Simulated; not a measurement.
The geometry is COD entry 1533960, unchecked; take it as a test cell.

An input for KIO3: DFT, PBE, all-electron LAPW, scalar-relativistic.

```yaml
crystal:
  lattice:
    - [3.1697989933, 1.830084302, 2.6414]
    - [-3.1697989933, 1.830084302, 2.6414]
    - [0.0, -3.6601686041, 2.6414]
  atoms:
    - { symbol: K, position: [0.0093, 0.0093, 0.0093] }
    - { symbol: I, position: [0.5, 0.5, 0.5] }
    - { symbol: O, position: [0.5442, 0.1072, 0.5442] }
    - { symbol: O, position: [0.5442, 0.5442, 0.1072] }
    - { symbol: O, position: [0.1072, 0.5442, 0.5442] }
kpoints:
  mp_grid: { grid: [5, 5, 5] }
  band_path:
    path:
      - [0.0, 0.0, 0.0]
      - [0.5, 0.5, 0.5]
      - [0.5133093066, 0.4866906934, 0.5]
      - [0.5, -0.4866906934, 0.4866906934]
      - [0.5, 0.0, 0.0]
      - [0.0, 0.0, 0.0]
      - [0.4933453467, -0.4933453467, 0.0]
      - [0.5066546533, 0.0, 0.4933453467]
      - [0.5, 0.0, 0.5]
    npoints: 8
scf:
  occupations: { method: fermi_dirac, width: 0.02 }
hamiltonian:
  xc: pbe
  pseudopotentials: { kind: all_electron, lapw: { basis_error: 0.0005 } }
output:
  forces: true
  stress: true
  eigenvalues: true
  populations: true
  dos: { projected: true, de: 0.2, e_range: [-14, 8] }
```

Set-up and iterations as logged by the program (the results part is left out, to be predicted):

```
K: projections on atomic orbitals take those of the free atom 1s2 2s2 2p6 3s2 3p6 4s1, of charge +0.00 (hamiltonian.pseudopotentials.projection_atoms)
I: projections on atomic orbitals take those of the free atom 1s2 2s2 2p6 3s2 3p6 3d10 4s2 4p6 4d10 5s2 5p5, of charge +0.00 (hamiltonian.pseudopotentials.projection_atoms)
O: projections on atomic orbitals take those of the free atom 1s2 2s2 2p4, of charge +0.00 (hamiltonian.pseudopotentials.projection_atoms)
LAPW: plane waves up to 12.475 Å⁻¹, error target 5.0e-4 eV per atom; small_component_spin mean_spin; O in spheres of 0.782 Å, 8 of its electrons in bands, Dirac shells []; K in spheres of 1.008 Å, 17 of its electrons in bands, Dirac shells []; I in spheres of 1.008 Å, 41 of its electrons in bands, Dirac shells []
Engine: dft
Pseudopotentials: kind: all_electron
Pseudopotential: K, LAPW, valence charge 17, Koelling and Harmon's equation, gaussian nucleus
Pseudopotential: I, LAPW, valence charge 41, Koelling and Harmon's equation, gaussian nucleus
Pseudopotential: O, LAPW, valence charge 8, Koelling and Harmon's equation, gaussian nucleus
Functional definition: PBE
  parameter kappa = 0.804
  parameter beta = 0.06672455060314922
  exchange = pbe_x(kappa = kappa, mu = beta*pi^2/3)
  correlation = pbe_c(beta = beta)
Crystal: 5 atoms, lattice volume = 91.937 Å³
Basis set: ecut = 592.9621860144865 eV, 2981 PW (Γ), exchange–correlation at level 2
Bands: 50, of which v1, the nominal top of the filled ones, is band 41 counted from 1 (40 counted from 0)
Symmetry: 6 space group operations
Space group: R3m (ITA 160), of the structure as read, at distance tolerance 4.5e-5 Å
k-points: 19 of 125 (time reversal used)
Non-local potential: K, projectors of the file, none
Non-local potential: I, projectors of the file, none
Non-local potential: O, projectors of the file, none
Initial density: superposition of atomic densities (chi_scale 0.1, normalization cell, long waves kept (reshape's long-wave potential 0.02 eV rms))
Initial wavefunctions: plane waves of lowest kinetic energy (no species holds an atomic orbital)
Functional: x = pbe(κ = 0.804, μ = 0.2195149727645171), c = pbe(β = 0.06672455060314922)
iter 1 solved again at ethr=2.02e-2 eV; its pass at ethr=1.00e-1 eV (dr2=1.66e1 eV) is discarded
SCF iter   1: F=—  HF=-216174.775527 eV  |F-HF|=—  |Δ(HF+E_count)|=         —  Δρ=1.18e-1  dr2=1.65e1  ethr=2.02e-2  ⟨swp⟩=2.0  Hψ=6015  notcnv=0
iter 2 solved again at ethr=4.37e-4 eV; its pass at ethr=2.02e-2 eV (dr2=3.58e-1 eV) is discarded
SCF iter   2: F=—  HF=-216169.176370 eV  |F-HF|=—  |Δ(HF+E_count)|=    5.60e0  Δρ=2.99e-2  dr2=3.60e-1  ethr=4.37e-4  ⟨swp⟩=2.0  Hψ=4842  notcnv=0
SCF iter   3: F=—  HF=-216168.769139 eV  |F-HF|=—  |Δ(HF+E_count)|=   4.07e-1  Δρ=1.87e-2  dr2=4.39e-1  ethr=4.37e-4  ⟨swp⟩=3.0  Hψ=3092  notcnv=0
SCF iter   4: F=—  HF=-216168.683826 eV  |F-HF|=—  |Δ(HF+E_count)|=         —  Δρ=3.69e-3  dr2=7.47e-3  ethr=4.37e-4  ⟨swp⟩=3.0  Hψ=3019  notcnv=0
the basis was enlarged: its passes take 2.9 MiB over the memory plan, 2 of 2 planned eigensolver slots
SCF iter   5: F=—  HF=-216168.684675 eV  |F-HF|=—  |Δ(HF+E_count)|=   8.49e-4  Δρ=9.43e-4  dr2=5.25e-4  ethr=9.11e-6  ⟨swp⟩=3.0  Hψ=2892  notcnv=0
SCF iter   6: F=—  HF=-216168.684643 eV  |F-HF|=—  |Δ(HF+E_count)|=   3.20e-5  Δρ=3.21e-4  dr2=1.03e-4  ethr=6.40e-7  ⟨swp⟩=3.0  Hψ=2861  notcnv=0
SCF iter   7: F=—  HF=-216168.684769 eV  |F-HF|=—  |Δ(HF+E_count)|=   1.26e-4  Δρ=5.73e-5  dr2=2.78e-6  ethr=1.25e-7  ⟨swp⟩=3.0  Hψ=2883  notcnv=0
SCF iter   8: F=-216168.684772 eV  HF=-216168.684772 eV  |F-HF|=1.16e-7  |Δ(HF+E_count)|=   3.53e-6  Δρ=1.04e-5  dr2=9.71e-8  ethr=3.40e-9  ⟨swp⟩=3.0  Hψ=2855  notcnv=0
```

Q: What pressure will this run report?

A: 5.69 GPa (positive in compression).

Q: How large will the largest force be?

A: 2.648 eV/Å.

Q: Is there a band gap?

A: 3.03 eV, direct at T (0.5, 0.5, 0.5).

Run time: the run behind this (5 atoms in its input) took 3.1 min of wall time on 2 threads (processor not recorded). The program was a development build.
